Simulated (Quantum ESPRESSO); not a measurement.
Wanted: the native input for a Quantum ESPRESSO 7.5 run.

```
Task                        : dielectric tensor
Functional                  : LDA
Potentials or basis         : GBRV 1.5 LDA
Cutoff                      : 612 eV
Density cutoff              : 4898 eV
k mesh                      : 4 × 4 × 4, shifted
Occupations                 : fermi-dirac, width 0.05 eV
Spin                        : no spin polarisation
Form of the LDA correlation : PZ81
Mixing beta                 : 0.5
Most SCF iterations         : 120
SCF threshold               : 6e-10 Ry
```

CSO:

```xyz
3
Lattice="2.6007 -3.6279 0.0000 2.6007 3.6279 0.0000 -0.9310 0.0000 4.1416" Properties=species:S:1:pos:R:3 pbc="T T T"
S     0.6916    0.0000    4.1354
O     3.6703    0.0000    1.8075
C     2.7876    0.0000    1.0286
```

The cell comes from a database or a generator and needn't be the stable form of this composition.

These files were run (other wordings do the same):

pw.in

```
&CONTROL
  calculation = 'scf'
  prefix = 'pwscf'
  outdir = './tmp'
  pseudo_dir = './pseudo'
  tprnfor = .true.
  tstress = .true.
  disk_io = 'low'
/
&SYSTEM
  ibrav = 0
  celldm(1) = 8
  nat = 3
  ntyp = 3
  ecutwfc = 45
  ecutrho = 360
  nbnd = 14
  occupations = 'smearing'
  smearing = 'fd'
  degauss = 0.00367493
/
&ELECTRONS
  conv_thr = 6d-10
  electron_maxstep = 120
  mixing_beta = 0.5
/
ATOMIC_SPECIES
S     32.0600 s_lda_v1.4.uspp.F.UPF
O     15.9990 o_lda_v1.2.uspp.F.UPF
C     12.0110 c_lda_v1.2.uspp.F.UPF
CELL_PARAMETERS alat
  0.6143301209915  -0.8569579635264   0.0000000000000
  0.6143301209915   0.8569579635264   0.0000000000000
 -0.2199145155957   0.0000000000000   0.9783166476814
ATOMIC_POSITIONS crystal
S      0.3116820000    0.3116820000    0.9985050000
O      0.7837420000    0.7837420000    0.4364290000
C      0.5803870000    0.5803870000    0.2483450000
K_POINTS automatic
4 4 4 1 1 1
```

scf2.in

```
&CONTROL
  calculation = 'scf'
  prefix = 'pwscf'
  outdir = './tmp'
  pseudo_dir = './pseudo'
  tprnfor = .true.
  tstress = .true.
  disk_io = 'low'
/
&SYSTEM
  ibrav = 0
  celldm(1) = 8
  nat = 3
  ntyp = 3
  ecutwfc = 45
  ecutrho = 360
  nbnd = 14
  occupations = 'fixed'
/
&ELECTRONS
  conv_thr = 1d-13
  electron_maxstep = 120
  mixing_beta = 0.5
  startingpot = 'file'
  startingwfc = 'file'
/
ATOMIC_SPECIES
S     32.0600 s_lda_v1.4.uspp.F.UPF
O     15.9990 o_lda_v1.2.uspp.F.UPF
C     12.0110 c_lda_v1.2.uspp.F.UPF
CELL_PARAMETERS alat
  0.6143301209915  -0.8569579635264   0.0000000000000
  0.6143301209915   0.8569579635264   0.0000000000000
 -0.2199145155957   0.0000000000000   0.9783166476814
ATOMIC_POSITIONS crystal
S      0.3116820000    0.3116820000    0.9985050000
O      0.7837420000    0.7837420000    0.4364290000
C      0.5803870000    0.5803870000    0.2483450000
K_POINTS automatic
4 4 4 1 1 1
```

ph.in

```
dielectric of CSO
&INPUTPH
  prefix = 'pwscf'
  outdir = './tmp'
  tr2_ph = 1d-18
  fildyn = 'dyn'
  niter_ph = 90
  alpha_mix(1) = 0.7
  epsil = .true.
  trans = .false.
  zeu = .true.
/
0.0000000000 0.0000000000 0.0000000000
```

Potentials or basis: GBRV 1.5 LDA.

Command:

```console
$ OMP_NUM_THREADS=1 pw.x -in pw.in > pw.out
$ OMP_NUM_THREADS=1 pw.x -in scf2.in > scf2.out
$ OMP_NUM_THREADS=1 ph.x -in ph.in > ph.out
```

Results of the run:

```
Pressure                                : -2.1 GPa
Largest force                           : 1.149 eV/Å
Electronic dielectric tensor (diagonal) : 2.41, 1.85, 2.31
Born charges (mean of the diagonal)     : S -0.28; O -0.91; C +1.19 e
```

Caveat: forces of over 1 eV/Å show positions far from the minimum, so gaps and moduli don't describe the material at rest.

Wall time 100 s on 1 thread of Intel(R) Xeon(R) 6975P-C (Granite Rapids) (shared host), peak memory 0.26 GiB.
